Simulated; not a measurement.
**VP: settings compared**

Input:

```yaml
crystal:
  lattice:
    - [3.21492698, 0.0, 0.0]
    - [-1.60746349, 2.78420765, 0.0]
    - [0.0, 0.0, 6.2883163]
  atoms:
    - { symbol: V, position: [0.0, 0.0, 0.0] }
    - { symbol: V, position: [0.0, 0.0, 0.5] }
    - { symbol: P, position: [0.33333, 0.66667, 0.25] }
    - { symbol: P, position: [0.66666, 0.33333, 0.75] }
  symmetry: { tolerance: 0.0003 }
kpoints:
  mp_grid: { grid: [6, 6, 3], shift: [0, 0, 0] }
magnetization:
  spin_polarized: false
scf:
  occupations: { method: gaussian, width: 0.0245 }
hamiltonian:
  pseudopotentials: { kind: paw }
  xc: r2scan
basis:
  ecutwfc: 500
output:
  forces: true
  stress: true
  eigenvalues: true
```

Run with:

```bash
dft run input.yaml --threads 1 --pin off --max-ram 2560MiB --backend cpu --events-out ev --progress --plain --runs-dir out
```

Origin of the cell: a database entry, scaled a little.

Output of this run (shortened):

```
SCF iter   1: F=—  HF=-7355.800891 eV  Δρ=2.08e-2  dr2=2.57e-1  dr2_τ=4.90e-2
SCF iter   2: F=—  HF=-7355.885546 eV  Δρ=1.15e-2  dr2=7.36e-2  dr2_τ=6.92e-3
SCF iter   3: F=—  HF=-7355.876188 eV  Δρ=2.63e-3  dr2=1.80e-3  dr2_τ=2.46e-4
SCF iter   4: F=—  HF=-7355.878492 eV  Δρ=2.83e-4  dr2=4.40e-5  dr2_τ=1.49e-5
SCF iter   5: F=—  HF=-7355.878519 eV  Δρ=1.38e-4  dr2=1.01e-5  dr2_τ=1.52e-6
SCF iter   6: F=—  HF=-7355.878532 eV  Δρ=6.35e-5  dr2=2.23e-6  dr2_τ=7.02e-8
SCF iter   7: F=—  HF=-7355.878534 eV  Δρ=2.16e-5  dr2=2.90e-7  dr2_τ=1.73e-8
SCF iter   8: F=-7355.878534 eV  HF=-7355.878534 eV  Δρ=5.86e-6  dr2=1.78e-8  dr2_τ=1.06e-9
SCF 1 converged in 8 iterations: F = -7355.878534 eV  dr2 = 1.78e-8
SCF converged after 8 iterations
Free energy (F): -7355.878534 eV
Harris-Foulkes:  -7355.878534 eV  (|F-HF|=8.86e-9)
Internal energy: -7355.874633 eV  (E = F + TS)
E sigma→0 (E₀):  -7355.876583 eV
Entropy (-TS):   -0.003901 eV (-0.975 meV/atom)
Fermi energy:    13.555214 eV
--- Per-component energies (eV) ---
  E_band       = -349.927172
  E_kinetic    = 816.740388
  E_local      = -2385.559837  (includes V_loc(G=0)·N_el)
  E_nonlocal   = -26.000668
  E_hartree    = 1071.055732
  E_xc         = -372.378835
  E_vxc        = -502.153338  (∫ρ·V_xc dr)
  E_paw        = -3394.540772  (= ΣΔE_a)
  E_vpaw       = -425.649113  (= ΣTr[D̂ρ^β])
  E_aug_tail   = 0.000367  (compensation charges beyond the density's cutoff)
  E_vtau       = 30.591759  (kinetic-family band-sum trace: ∫τ·v_τ [+ j·A + Jᵃ·Aᵃ] dr)
  E_ewald      = -3064.477762
  E_core_change = -0.713246  (= ΣΔE_core)
  E_smearing   = -0.003901  (= −TS)
  Σ components = -7355.878534   (vs F -7355.878534, Δ=0.00e0)
--- Forces (eV/Å), atoms counted from 1 ---
  atom   1  V     -0.000000     0.000000    -0.000000
  atom   2  V      0.000000     0.000000     0.000000
  atom   3  P      0.000000     0.000000    -0.000000
  atom   4  P      0.000000    -0.000000     0.000000
  max |Σ_I F_I| component: 0.0 eV/Å
--- Stress (GPa, compression-positive) ---
       -8.150103      -0.000000      -0.000000
       -0.000000      -8.150103      -0.000000
       -0.000000      -0.000000     -11.457378
  P = ⅓ Tr σ = -9.2525 GPa (-92.525 kbar)
```

The same input was run again with these changes:

1. `scf.occupations.width` 0.0245 → 0.1
2. `basis.ecutwfc` 500 → "450 eV"; `scf.n_extra_bands` default → 8
3. `scf.initial_density.chi_scale` default → 0.0; `scf.n_extra_bands` default → 2
4. `crystal.symmetry` { tolerance: 0.0003 } → { detect: false }

```
 run        end  SCF iterations  P (GPa)  max force component (eV/Å)  moment (μB)  ΔE(σ→0) (meV/atom)
base  converged               8    -9.25                       0.000            –                   0
   1  converged               8    -9.20                       0.000            –               -1.21
   2  converged               8    -9.25                       0.000            –                0.89
   3  converged              10    -9.25                       0.000            –                0.00
   4  converged              10    -9.25                       0.000            –                0.00
```

Energies are compared only where functional, datasets, charge and starting cell are the same.

Caveats of the base run: no spin polarisation, so a magnetic state may lie lower; the k mesh is coarse if the cell is a metal.

Run 2: the cutoff lies below the datasets' advice.

The base run took 2 s on 1 thread of Intel(R) Xeon(R) 6975P-C (Granite Rapids), with other jobs on the host, peak memory 0.49 GiB, from the program's own first density.
